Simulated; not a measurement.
A 4-atom cell of MgGeP₂ (P-4m2) from a materials database, relaxed with r2SCAN in a PAW code. The symmetry is P-4m2 (No. 115, tetragonal); conventional cell a = 3.852 Å, c = 5.922 Å, 21.96 Å³ an atom. Mg is surrounded by 4 P at 2.50 Å; Ge is surrounded by 4 P at 2.36 Å; P is surrounded by 2 Ge at 2.36 Å and 2 Mg at 2.50 Å.

The axes x, y and z are those of this cell:
```yaml
crystal:
  lattice:
    - [3.85164, 0.00000, 0.00000]
    - [0.00000, 3.85164, 0.00000]
    - [0.00000, 0.00000, 5.92178]
  atoms:
    - { symbol: Mg, position: [0.00000, 0.00000, 0.00000] }
    - { symbol: Ge, position: [0.50000, 0.50000, 0.50000] }
    - { symbol: P, position: [0.00000, 0.50000, 0.26926] }
    - { symbol: P, position: [0.50000, 0.00000, 0.73074] }
```

Unstrained: The r2SCAN gap is indirect, 0.569 eV (Γ–X (0.35 of the way from Γ) to R), below the direct gap of 0.587 eV at Γ. Least and direct gap differ so little that the kind isn't settled. A second conduction valley, at Γ, lies only 10 meV higher, so their order isn't settled. HSE06 gives an indirect gap of 1.051 eV, from Γ to R; the least direct gap is 1.072 eV at Γ. A second conduction valley, at Γ, lies only 21 meV higher, so their order isn't settled. Meshes: r2SCAN 6×6×4, HSE06 4×4×4. Strains are changes of length per length, and xy shears are angles. After each strain the atoms were relaxed again with r2SCAN within the symmetry that the strain leaves, so tilts or polar shifts that break it weren't tested; points keep the names that they have in the unstrained zone. No spin polarisation and no zero-point or thermal motion.

Q: Apply isotropic +3.83 % on every length. How far does the gap move, against the unstrained cell?

A: r2SCAN: the gap goes from 0.569 to 0.143 eV (-0.426 eV); the edges go from Γ–X (0.35) → R to Γ–X (0.33) → Γ; so small a gap is at the limit of these settings. HSE06: the gap goes from 1.051 to 0.590 eV (-0.461 eV); the edges move from Γ → R to Γ; least and direct gap lie within 0.04 eV, so its kind isn't settled. The r2SCAN energy rises by 57.4 meV an atom.

Q: Estimate what epitaxial -2.91 % in the xy plane, free normal strain +2.28 % does to the gap.

A: r2SCAN: the gap goes from 0.569 to 0.553 eV (-0.016 eV); the edges go from Γ–X (0.35) → R to Γ–X (0.58) → R. HSE06: the gap goes from 1.051 to 1.034 eV (-0.017 eV); the edges go from Γ → R to Γ–X (0.50) → R. The r2SCAN energy rises by 14.3 meV an atom.

Q: Estimate what xy shear, engineering strain (angle) -1.35 % does to the gap.

A: r2SCAN: the gap goes from 0.569 to 0.561 eV (-0.008 eV); the edges go from Γ–X (0.35) → R to Γ → R. HSE06: the gap goes from 1.051 to 1.033 eV (-0.018 eV). The r2SCAN energy rises by 0.2 meV an atom.

Q: Estimate what uniaxial -2.59 % along y, other directions held does to the gap.

A: r2SCAN: the gap goes from 0.569 to 0.352 eV (-0.217 eV); the edges go from Γ–X (0.35) → R to Γ–X (0.38) → R. HSE06: the gap goes from 1.051 to 0.835 eV (-0.216 eV); the edges go from Γ → R to Γ–X (0.38) → R. The r2SCAN energy rises by 6.6 meV an atom.

The runs are scalar-relativistic, without spin-orbit coupling.

Where an edge lies off the special points, it is a point of the mesh or the k point where a search put PBE's edge or least direct gap, reused for the other functionals, whose own edges may lie a little apart.

The meshes of the hybrids are coarse, so their gaps aren't converged to the digits shown.

Wall times with 4 atoms in the input: r2SCAN single point (5 runs), 9.7 to 13 s each; HSE06 single point (5 runs), 2 to 2.9 min each. They ran on 4 threads of Intel Xeon at 2.5 GHz (Skylake/Cascade Lake). Launch command: `dft run input.yaml --threads 4 --pin off --max-ram 4608MiB --backend cpu --events-out ev --progress --plain --runs-dir out`. The times give a sense of scale, and aren't a controlled comparison. The hosts were shared with other jobs. The program was a development build.
